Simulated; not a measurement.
# MoPt: relaxation of cell and atoms with revPBE+D4

Crystal: MoPt.

```
Pt Mo
1.0
     2.82147    0.00000    0.00000
    -1.41074    2.44347    0.00000
     0.00000    0.00000    4.52709
Pt Mo
1 1
Cartesian
  0.0000 1.6290 2.2635
  1.4107 0.8145 0.0000
```

The cell comes from a database or a generator and needn't be the stable form of this composition.

* Program: an electronic-structure code
* Task: relaxation of cell and atoms
* Functional: revPBE
* Dispersion: D4
* Potentials or basis: built-in PAW
* Cutoff: 420 eV (not typed: the program's choice for these potentials)
* k mesh: 11 × 11 × 6
* Occupations: fermi-dirac, width 0.05 eV
* Spin: no spin polarisation

| Quantity | Value |
| --- | --- |
| Relaxed volume | 15.01 Å³/atom |
| Relaxed cell | a = 2.780 Å, b = 2.780 Å, c = 4.486 Å, α = 90.00°, β = 90.00°, γ = 120.00° |
| Space group after relaxing (to 0.05 Å) | P-6m2 (No. 187) |
| Energy gained by relaxing | 19.8 meV/atom |
| Ionic steps | 5 |
| Pressure after relaxing | 0.0 GPa |
| Band gap on the k mesh | none (metal or under the smearing width) |

Step by step:
```tsv
step	energy change (eV)	largest force (eV/Å)	volume (Å³)
1	0.0000	0.0000	31.21
2	-0.0390	0.0000	30.20
3	-0.0402	0.0000	30.02
4	-0.0402	0.0000	30.02
5	-0.0396	0.0000	30.02
```

Final structure:
```
Pt Mo
1.0
     2.77972    0.00000    0.00000
    -1.38986    2.40730    0.00000
     0.00000    0.00000    4.48580
Pt Mo
1 1
Cartesian
  0.0000 1.6049 2.2429
  1.3899 0.8024 0.0000
```

Levels at points of the mesh, in eV from the Fermi level:
| k point | band 13 | band 14 | band 15 | band 16 | band 17 | band 18 | band 19 | band 20 |
| --- | --- | --- | --- | --- | --- | --- | --- | --- |
| (0.00, 0.00, 0.00) | -2.64 | -2.44 | -2.44 | -0.76 | -0.76 | 0.24 | 2.20 | 2.20 |
| (0.00, 0.00, -0.50) | -4.10 | -2.75 | -2.75 | -2.24 | 0.05 | 0.05 | 2.11 | 2.11 |

Run time: 22 s on 2 threads of Intel(R) Xeon(R) Processor @ 2.50GHz (Skylake/Cascade Lake), with other jobs on the host, peak memory 0.39 GiB.

Caveat: the plane-wave basis is chosen anew once the cell has moved, so the energies of steps on either side of that aren't comparable; pairwise dispersion overbinds metals, which lowers pressure and volume; the PAW data sets come from PBE, with cores solved anew for the run's functional, which leaves a small shift of forces and pressure. The run has no spin-orbit coupling, so splittings on Pt are missing.
